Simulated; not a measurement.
Input and command of a calculation (plane waves; scalar-relativistic PAW potentials unless the input names others):

```yaml
crystal:
  lattice:
    - [3.9160009283, -5.5992602788, 0.0]
    - [3.9160009283, 5.5992602788, 0.0]
    - [0.0, 0.0, 8.4101368326]
  atoms:
    - { symbol: Cs, position: [0.1058181656, 0.8941818344, 0.0324742529] }
    - { symbol: Cs, position: [0.8941818344, 0.1058181656, 0.5324742529] }
    - { symbol: Cs, position: [0.578451959, 0.421548041, 0.3028607951] }
    - { symbol: Cs, position: [0.421548041, 0.578451959, 0.8028607951] }
    - { symbol: S, position: [0.8009586951, 0.1990413049, 0.0112469707] }
    - { symbol: S, position: [0.1990413049, 0.8009586951, 0.5112469707] }
    - { symbol: S, position: [0.0589257043, 0.3769625497, 0.1469589907] }
    - { symbol: S, position: [0.9410742957, 0.6230374503, 0.6469589907] }
    - { symbol: S, position: [0.6230374503, 0.9410742957, 0.1469589907] }
    - { symbol: S, position: [0.3769625497, 0.0589257043, 0.6469589907] }
  symmetry: { detect: false }
basis:
  ecutwfc: 420
kpoints:
  mp_grid: { grid: [4, 4, 4] }
hamiltonian:
  xc: pbe
  dispersion: d4
scf:
  occupations: { method: gaussian, width: 0.02 }
output:
  forces: true
  eigenvalues: true
  stress: true
```

```bash
dft run input.yaml --threads 1 --pin off --max-ram 2560MiB --backend cpu --events-out ev --progress --plain --runs-dir out
```

Abridged log:
```
Basis set: ecut = 420 eV, 7167 PW (Γ), exchange–correlation on 96×96×120 points (8 copies of the dense FFT grid, shifted against one another)
Bands: 46, of which v1, the nominal top of the filled ones, is band 36 counted from 1 (35 counted from 0)
Symmetry: 1 space group operations
k-points: 36 of 64 (time reversal used)
SCF iter   1: F=—  HF=-28105.455670 eV  |F-HF|=—  |Δ(HF+E_count)|=         —  Δρ=1.47e-3  dr2=7.81e-3  ethr=1.77e-3  ⟨swp⟩=8.6  Hψ=8449  notcnv=0  defer=6
SCF iter   2: F=—  HF=-28105.456976 eV  |F-HF|=—  |Δ(HF+E_count)|=   1.31e-3  Δρ=7.54e-4  dr2=1.53e-3  ethr=1.08e-5  ⟨swp⟩=2.4  Hψ=3392  notcnv=0  defer=184
SCF iter   3: F=—  HF=-28105.457991 eV  |F-HF|=—  |Δ(HF+E_count)|=   1.01e-3  Δρ=1.67e-4  dr2=1.22e-4  ethr=2.12e-6  ⟨swp⟩=2.1  Hψ=2612  notcnv=0  defer=40
automatic band count: iteration 3 solves 42 bands in place of 46: the levels show a gap, and the empty bands left out lie too high to hold charge; the band table lists the bands solved (type scf.n_extra_bands for more)
SCF iter   4: F=—  HF=-28105.458142 eV  |F-HF|=—  |Δ(HF+E_count)|=   1.51e-4  Δρ=4.98e-5  dr2=1.40e-5  ethr=1.69e-7  ⟨swp⟩=2.0  Hψ=2593  notcnv=0  defer=40
SCF iter   5: F=—  HF=-28105.458167 eV  |F-HF|=—  |Δ(HF+E_count)|=   2.54e-5  Δρ=1.62e-5  dr2=2.16e-6  ethr=1.95e-8  ⟨swp⟩=2.0  Hψ=2551  notcnv=0  defer=40
SCF iter   6: F=—  HF=-28105.458168 eV  |F-HF|=—  |Δ(HF+E_count)|=   1.29e-6  Δρ=4.92e-6  dr2=1.58e-7  ethr=3.00e-9  ⟨swp⟩=2.0  Hψ=2464  notcnv=0  defer=40
SCF iter   7: F=-28105.458169 eV  HF=-28105.458169 eV  |F-HF|=5.21e-9  |Δ(HF+E_count)|=   1.36e-7  Δρ=1.54e-6  dr2=1.43e-8  ethr=1.39e-10  ⟨swp⟩=9.3  Hψ=6668  notcnv=0
SCF 1 converged in 7 iterations: F = -28105.458169 eV  dr2 = 1.43e-8
SCF converged after 7 iterations
Free energy (F): -28105.458169 eV
Harris-Foulkes:  -28105.458169 eV  (|F-HF|=5.21e-9)
Internal energy: -28105.458169 eV  (E = F + TS)
E sigma→0 (E₀):  -28105.458169 eV
Fermi energy:    4.948752 eV
  E_disp       = -1.705065  (pairwise vdW)
--- Forces (eV/Å), atoms counted from 1 ---
  atom   1  Cs    -0.00000026    -0.00470019     0.00336275
  atom   2  Cs    -0.00000009     0.00469851     0.00336338
  atom   3  Cs     0.00000063     0.00561475     0.00276288
  atom   4  Cs     0.00000059    -0.00561295     0.00276356
  atom   5  S      0.00000180     0.01225038    -0.02100178
  atom   6  S      0.00000369    -0.01224988    -0.02100148
  atom   7  S      0.00816945     0.00683798     0.00743616
  atom   8  S     -0.00817024    -0.00683790     0.00743673
  atom   9  S     -0.00816995     0.00683773     0.00743674
  atom  10  S      0.00816854    -0.00683854     0.00743528
--- Stress (GPa, compression-positive) ---
       -0.722779       0.000000      -0.000002
        0.000000      -0.650851       0.000000
       -0.000002       0.000000      -0.758442
  P = ⅓ Tr σ = -0.7107 GPa (-7.107 kbar)
```

Apart from outputs, empty bands and the relaxation, which only the reference makes, the input differs from a reference run on usual settings in crystal.symmetry: not typed → {"detect": false}; hamiltonian.dispersion: not typed → "d4". The reference, at the same geometry, ended its own course with pressure 0.00 GPa, largest force 0.007 eV/Å, gap on the mesh 1.37 eV. This run converged in 7 SCF iterations with an energy at zero smearing 171 meV/atom below the reference's (the Hamiltonian itself differs), pressure -0.71 GPa, largest force 0.024 eV/Å, gap on the mesh 1.37 eV.

Time: 47 s on 1 thread of Arm Neoverse V2 (shared host), peak memory 0.71 GiB.